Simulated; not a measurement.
AlGaP$_{2}$: moving P off its site

AlGaP$_{2}$, P-4m2, a = 3.896 Å, c = 5.502 Å. The structure is a Materials Project entry; whether it is the stable form wasn't checked. The program: PBE, PAW, 420 eV, Γ-centred 8×8×6 mesh on 4 atoms, Gaussian smearing 0.05 eV; no spin polarisation.

```
Al Ga P
1.0
     3.89608    0.00000    0.00000
     0.00000    3.89608    0.00000
     0.00000    0.00000    5.50200
Al Ga P
1 1 2
Direct
  0.50000 0.50000 0.50000
  0.00000 0.00000 0.00000
  0.00000 0.50000 0.25116
  0.50000 0.00000 0.74884
```

Atom 3 (P) moves by x along the unit vector (-0.502, -0.502, 0.705), with its periodic images; all else is held. y is the free energy of the cell over the start, F the force along the path summed over the moved atoms.

```
 x (Å) y (meV) F (eV/Å)
-0.600   2168.1      7.87
-0.400        ?         ?
-0.200    220.9      2.24
 0.000      0.0      0.00
 0.200    219.3     -2.22
 0.400    905.2     -4.71
 0.600   2140.3     -7.74
```

**Question.** Fit y = c2 x² + c3 x³ + c4 x⁴ to the energies of the other rows, give the force constant, and predict energy and force of the missing row.

**Answer.** Least squares on the rows shown. y = 5442.6 x² − 64.394 x³ + 1503.5 x⁴. The force constant is 2 c2 = 10.9 eV/Å² (for all images moving together, not for a lone atom). The force −dy/dx at the missing row is 4.77 eV/Å (computed 4.78). At x = -0.400 the fit asked for gives 913.4 meV. The run gave 914.7 meV, so the fit is 1.3 meV too low, a small miss on the scale of the series.

Cost: 7 runs of about 3.5 core-minutes in all, on Arm Neoverse V2 (shared hosts).